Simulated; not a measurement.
# HfO2: Te on an O site

The calculation used DFT PBE, scalar-relativistic, plane waves, PAW. (420 eV cutoff, 2×2×2 k-mesh, Gaussian smearing of 0.01 eV, no spin polarisation)

Host crystal, relaxed:

```
CELL_PARAMETERS angstrom
3.60430 0.00000 0.00000
0.00000 3.60430 0.00000
0.00000 0.00000 5.26397
ATOMIC_POSITIONS crystal
Hf 0.50000 0.50000 0.50000
Hf 0.00000 0.00000 0.00000
O 0.00000 0.50000 0.69325
O 0.50000 0.00000 0.80675
O 0.50000 0.00000 0.30675
O 0.00000 0.50000 0.19325
```

Supercell of 24 atoms, rows in host cell vectors: -2 0 0; 0 2 0; 1 -1 -1. Atoms relax at the host's cell from a start displaced at random by 0.05 Å near the defect, so other minima may exist. The cell is small, so energies carry finite-size errors of tenths of an eV. The host's Kohn–Sham gap is 4.67 eV.

Spin-orbit coupling is left out, which matters for the bands and energies of heavy elements.

Defect: Te on an O site at (0.000, 0.500, 0.693) of the host cell, charge 0.

(1) Give the relaxed supercell.

Answers

(1)
```xyz
24
Lattice="-7.2086 0.0000 0.0000 0.0000 7.2086 0.0000 3.6043 -3.6043 -5.2640" Properties=species:S:1:pos:R:3 pbc="T T T"
Hf   -5.8859    5.2958   -2.3317
Hf   -5.4000    1.4516   -2.7611
Hf   -1.7323    4.9402   -2.9213
Hf   -2.0536    1.6557   -2.4969
Hf    0.4212    3.5084   -4.7447
Hf   -0.1331   -0.1888   -5.1384
Hf   -3.5935    3.4066   -5.1095
Hf   -3.8816   -0.1815   -5.4694
Te   -3.5760    6.4528   -1.9618
O    -4.0162    1.9614   -1.3176
O    -0.4741    5.3554   -1.2774
O     0.0456    2.5494   -2.1213
O    -5.4835    4.1878   -0.6799
O    -6.1901    0.0462   -1.5417
O    -2.1531    3.5603   -1.4057
O    -1.6128    0.8303   -0.6032
O     1.8310   -0.4639   -4.0447
O     2.1086    3.6286   -3.4670
O    -1.1886    0.0768   -3.3849
O    -1.6670    3.1779   -4.0664
O    -2.9257   -1.8507   -4.6186
O    -3.6273    1.5527   -4.0214
O    -0.0245   -1.9528   -3.9114
O     0.7262    1.6095   -4.5645
```
Around the defect: 1 Hf at 2.57 Å, 1 Hf at 2.60 Å, 1 Hf at 2.61 Å, 2 O at 2.77 Å, 1 O at 2.83 Å, 1 O at 2.87 Å, 1 O at 2.90 Å, 1 Hf at 2.90 Å, 1 O at 2.95 Å, 1 Hf at 2.97 Å. The run ended with a moment of 0.00 μB (no spin polarisation).

This form isn't the usual stable structure of the compound.

Wall-clock times with 24 atoms in the input, where recorded: PBE single point, 4.2 s on 4 threads of Intel Xeon Platinum 8259CL (Skylake/Cascade Lake); PBE relaxation, 3.7 min on 4 threads of Arm Neoverse V1. Launch command: `dft run input.yaml --threads 4 --pin off --max-ram 10240MiB --backend cpu --events-out ev --progress --plain --runs-dir out`. The times give a sense of scale, and aren't a controlled comparison. The machines were shared, so the times are rough. The program was a development build.
